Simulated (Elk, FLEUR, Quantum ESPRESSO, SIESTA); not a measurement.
**SrO: 4 runs at one level of theory**

```
Sr O
1.0
     0.00000    2.56630    2.56630
     2.56630    0.00000    2.56630
     2.56630    2.56630    0.00000
Sr O
1 1
Direct
  0.50000 0.50000 0.50000
  0.00000 0.00000 0.00000
```

Alike in all runs: task equation of state; functional LDA; k mesh 9 × 9 × 9; occupations fermi-dirac, width 0.05 eV; no spin polarisation; no spin-orbit coupling. LDA stands for any of its common fits.

```csv
program and potentials,plane-wave cutoff (eV),notes,equilibrium volume (Å³/atom),bulk modulus (GPa)
"Elk, all-electron APW+lo, large basis",-,-,16.23,104.2
"SIESTA, files PseudoDojo sr-lda-0.4.1-standard, DZP (energy shift 0.003 Ry; two zetas on semicore shells; d shell added on Sr)",-,atomic basis,16.36,109.7
"FLEUR, all-electron, FLAPW",-,-,16.23,105.2
"Quantum ESPRESSO, PseudoDojo 0.4.1 SR LDA standard",1143,-,16.20,104.7
```

The equilibrium volume spans 16.20 (Quantum ESPRESSO, PseudoDojo 0.4.1 SR LDA standard) to 16.36 Å³/atom (SIESTA, files PseudoDojo sr-lda-0.4.1-standard, DZP (energy shift 0.003 Ry; two zetas on semicore shells; d shell added on Sr)), with all-electron results at 16.23. The bulk modulus spans 104.2 (Elk, all-electron APW+lo, large basis) to 109.7 GPa (SIESTA, files PseudoDojo sr-lda-0.4.1-standard, DZP (energy shift 0.003 Ry; two zetas on semicore shells; d shell added on Sr)), with all-electron results at 104.2 to 105.2. Rows in atomic bases carry the error of their basis and grid, which can be large.

The functional is the same throughout but for its coding, so the spread measures potentials, basis and numerics; runs on potential files found faulty are left out.

Wall-clock times with 2 atoms in the input: LDA equation of state in Quantum ESPRESSO, 3.3 min on one thread of Intel Xeon Platinum 8259CL (Skylake/Cascade Lake). The hosts were shared with other jobs. The version of Quantum ESPRESSO was 7.5.
